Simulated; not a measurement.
Input file:

```yaml
crystal:
  lattice:
    - [3.3271751633, 0.0, 0.0]
    - [-1.6635875817, 2.8814182143, 0.0]
    - [0.0, 0.0, 9.7303448465]
  atoms:
    - { symbol: Hg, position: [0.33333333, 0.66666667, 0.6263401002] }
    - { symbol: Hg, position: [0.66666667, 0.33333333, 0.3736598998] }
    - { symbol: Cd, position: [0.66666667, 0.33333333, 0.8380246522] }
    - { symbol: Cd, position: [0.33333333, 0.66666667, 0.1619753478] }
basis:
  ecutwfc: 420
kpoints:
  mp_grid: { grid: [15, 15, 6] }
hamiltonian:
  xc: pbe
scf:
  occupations: { method: gaussian, width: 0.1 }
output:
  forces: true
  stress: true
  eigenvalues: true
```

It can be run as
```bash
dft run input.yaml --threads 1 --pin off --backend cpu --events-out ev --progress --plain --runs-dir out  # memory cap (--max-ram) not shown
```

The calculation used DFT PBE, scalar-relativistic, plane waves, PAW.

Part of what the program printed, abridged (iterations and final results):

```
SCF iter   1: F=—  HF=-44135.015777 eV  |F-HF|=—  |Δ(HF+E_count)|=         —  Δρ=2.18e-3  dr2=4.69e-2  ethr=1.77e-3  ⟨swp⟩=6.5  Hψ=24392  notcnv=0  defer=67
SCF iter   2: F=—  HF=-44135.015355 eV  |F-HF|=—  |Δ(HF+E_count)|=   4.22e-4  Δρ=1.40e-3  dr2=2.57e-2  ethr=5.86e-5  ⟨swp⟩=1.0  Hψ=8176  notcnv=0  defer=86
SCF iter   3: F=—  HF=-44135.012751 eV  |F-HF|=—  |Δ(HF+E_count)|=   2.60e-3  Δρ=4.55e-4  dr2=1.46e-3  ethr=3.21e-5  ⟨swp⟩=1.3  Hψ=6733  notcnv=0  defer=86
SCF iter   4: F=—  HF=-44135.012608 eV  |F-HF|=—  |Δ(HF+E_count)|=   1.43e-4  Δρ=2.38e-4  dr2=1.09e-4  ethr=1.82e-6  ⟨swp⟩=1.4  Hψ=6764  notcnv=0  defer=86
SCF iter   5: F=—  HF=-44135.012607 eV  |F-HF|=—  |Δ(HF+E_count)|=   5.92e-7  Δρ=9.59e-5  dr2=1.55e-5  ethr=1.37e-7  ⟨swp⟩=2.1  Hψ=9473  notcnv=0  defer=86
SCF iter   6: F=—  HF=-44135.012612 eV  |F-HF|=—  |Δ(HF+E_count)|=   5.09e-6  Δρ=2.27e-5  dr2=9.69e-7  ethr=1.93e-8  ⟨swp⟩=2.1  Hψ=8078  notcnv=0  defer=87
SCF iter   7: F=—  HF=-44135.012613 eV  |F-HF|=—  |Δ(HF+E_count)|=   2.38e-7  Δρ=9.08e-6  dr2=1.35e-7  ethr=1.21e-9  ⟨swp⟩=2.0  Hψ=10184  notcnv=0  defer=87
SCF iter   8: F=-44135.012613 eV  HF=-44135.012613 eV  |F-HF|=7.73e-9  |Δ(HF+E_count)|=   1.88e-8  Δρ=3.76e-6  dr2=2.03e-8  ethr=1.25e-10  ⟨swp⟩=9.2  Hψ=27594  notcnv=0
SCF 1 converged in 8 iterations: F = -44135.012613 eV  dr2 = 2.03e-8
SCF converged after 8 iterations
Free energy (F): -44135.012613 eV
Harris-Foulkes:  -44135.012613 eV  (|F-HF|=7.73e-9)
Internal energy: -44135.004823 eV  (E = F + TS)
E sigma→0 (E₀):  -44135.008718 eV
Entropy (-TS):   -0.007790 eV (-1.947 meV/atom)
Fermi energy:    14.324699 eV
--- Per-component energies (eV) ---
  E_band       = -1612.915744
  E_kinetic    = 2221.146992
  E_local      = -11787.928110  (includes V_loc(G=0)·N_el)
  E_nonlocal   = 207.780412
  E_hartree    = 5339.395688
  E_xc         = -796.887729
  E_vxc        = -971.361542  (∫ρ·V_xc dr)
  E_paw        = -28053.614910  (= ΣΔE_a)
  E_vpaw       = -1961.358383  (= ΣTr[D̂ρ^β])
  E_aug_tail   = 0.001810  (compensation charges beyond the density's cutoff)
  E_ewald      = -11264.898977
  E_smearing   = -0.007790  (= −TS)
--- Forces (eV/Å), atoms counted from 1 ---
  atom   1  Hg     0.00000000     0.00000000    -1.06229759
  atom   2  Hg     0.00000000     0.00000000     1.06229759
  atom   3  Cd     0.00000000     0.00000000     1.60354212
  atom   4  Cd     0.00000000     0.00000000    -1.60354212
--- Stress (GPa, compression-positive) ---
        5.480958       0.000000       0.000000
        0.000000       5.480958       0.000000
        0.000000       0.000000       7.366306
  P = ⅓ Tr σ = 6.1094 GPa (61.094 kbar)
--- Band table (eV; the first three rows and the last of 146) ---
  k-point 0: bands = ["-101.0296", "-101.0286", "-88.5856", "-88.5856", "-49.6533", "-49.6506", "-49.6363", "-49.6363", "-49.6361", "-49.6361", "-49.5034", "-49.4794", "-49.4518", "-49.4518", "-49.4463", "-49.4463", "4.8006", "4.9725", "5.1448", "5.2711", "5.2711", "5.2863", "5.2863", "5.4758", "5.4758", "5.5207", "5.5207", "5.9308", "6.8341", "6.8832", "6.8832", "6.9795", "6.9795", "6.9934", "7.4562", "7.4562", "7.7481", "7.7481", "8.5974", "13.1893", "13.9145", "21.5991", "23.9040", "24.7348", "24.7348", "25.6124", "25.6912", "25.6912"]
  k-point 1: bands = ["-101.0296", "-101.0286", "-88.5856", "-88.5856", "-49.6531", "-49.6508", "-49.6363", "-49.6363", "-49.6361", "-49.6361", "-49.5034", "-49.4794", "-49.4518", "-49.4518", "-49.4463", "-49.4463", "4.8217", "4.9764", "5.1363", "5.2666", "5.2666", "5.2912", "5.2912", "5.4684", "5.4684", "5.5282", "5.5282", "5.9162", "6.7923", "6.8837", "6.8837", "6.9342", "6.9772", "6.9772", "7.4568", "7.4568", "7.7486", "7.7486", "8.8460", "12.3334", "14.8539", "20.7441", "24.7680", "24.7680", "24.8044", "25.5712", "25.5712", "25.6159"]
  k-point 2: bands = ["-101.0296", "-101.0286", "-88.5856", "-88.5856", "-49.6527", "-49.6513", "-49.6363", "-49.6363", "-49.6361", "-49.6361", "-49.5034", "-49.4794", "-49.4518", "-49.4518", "-49.4463", "-49.4463", "4.8693", "4.9862", "5.1149", "5.2609", "5.2609", "5.2978", "5.2978", "5.4576", "5.4576", "5.5393", "5.5393", "5.8797", "6.6731", "6.8850", "6.8850", "6.8982", "6.9725", "6.9725", "7.4580", "7.4580", "7.7497", "7.7497", "9.4375", "11.3078", "16.1096", "19.3725", "24.8585", "24.8585", "25.3555", "25.3555", "25.5489", "25.7687"]
  k-point 145: bands = ["-101.0287", "-101.0287", "-88.5849", "-88.5849", "-49.6481", "-49.6481", "-49.6471", "-49.6471", "-49.6454", "-49.6451", "-49.4940", "-49.4940", "-49.4647", "-49.4570", "-49.4570", "-49.4561", "5.0551", "5.0736", "5.0887", "5.0887", "5.3442", "5.3442", "5.4913", "5.5289", "5.5480", "5.5480", "6.5399", "6.5399", "6.6752", "6.9995", "6.9995", "7.0737", "7.2784", "7.6042", "7.6730", "7.6730", "12.1485", "12.1485", "13.6033", "13.6033", "14.3947", "14.8969", "16.9078", "16.9078", "17.1549", "17.1549", "18.3750", "18.7867"]
```

The calculation finished and met its thresholds.

Spin–orbit coupling is left out, which can shift energies with elements as heavy as these.

The PBE single point behind this (4 atoms in its input) took 25 s on one thread (processor not recorded). The program was a development build.
